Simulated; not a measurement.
Crystal: YSb.

```
Sb Y
1.0
     0.00000    3.09500    3.09500
     3.09500    0.00000    3.09500
     3.09500    3.09500    0.00000
Sb Y
1 1
Direct
  0.00000 0.00000 0.00000
  0.50000 0.50000 0.50000
```

Base run:

```yaml
Program: an electronic-structure code
Functional: PBEsol
Potentials_or_basis: built-in PAW
Cutoff: 420 eV
Density_cutoff: 1680 eV
k_mesh: 8 × 8 × 8
Occupations: fermi-dirac, width 0.05 eV
Spin: no spin polarisation
Hubbard_terms: Y d U = 4 eV
```

Its results: band gap on the k mesh none (metal or under the smearing width); pressure 3.4 GPa.

After a change of settings the same cell gave: band gap on the k mesh 0.73 eV, indirect (least direct gap 1.62 eV); pressure 6.3 GPa. Which change was it?
A. functional from PBEsol to BLYP; hubbard terms from Y d U = 4 eV to none; hubbard projectors from ortho-atomic (the default) to none
B. spin from no spin polarisation to spin-orbit coupling, no magnetisation; hubbard terms from Y d U = 4 eV to none; hubbard projectors from ortho-atomic (the default) to none; potential files from those of the base run to others of the same set
C. hubbard terms from Y d U = 4 eV to Y d U = 6 eV
D. functional from PBEsol to LDA; hubbard terms from Y d U = 4 eV to none; hubbard projectors from ortho-atomic (the default) to none

C.

Caveats: the PAW data sets come from PBE, with cores solved anew for the run's functional, which leaves a small shift of forces and pressure; the U is typed as a test and isn't derived for this compound; U without spin polarisation on a metal has little footing (some runs); spin-orbit coupling is left out, which moves the levels of the heavy elements (some runs).

Not every run made on this cell is shown here.

Wall time of the runs with 2 atoms in the input: BLYP band structure, 2 s; LDA band structure, 2.6 s; PBEsol+U band structure (6 runs), 3.7 to 5.1 s each; PBEsol band structure with spin-orbit coupling, 24 s. They ran on 2 threads of Arm Neoverse V1 or Arm Neoverse V2. Launch command: `dft run input.yaml --threads 2 --pin off --max-ram 5632MiB --backend cpu --events-out ev --progress --plain --runs-dir out`. This isn't a like-for-like benchmark. The hosts were shared, and the program was a development build.
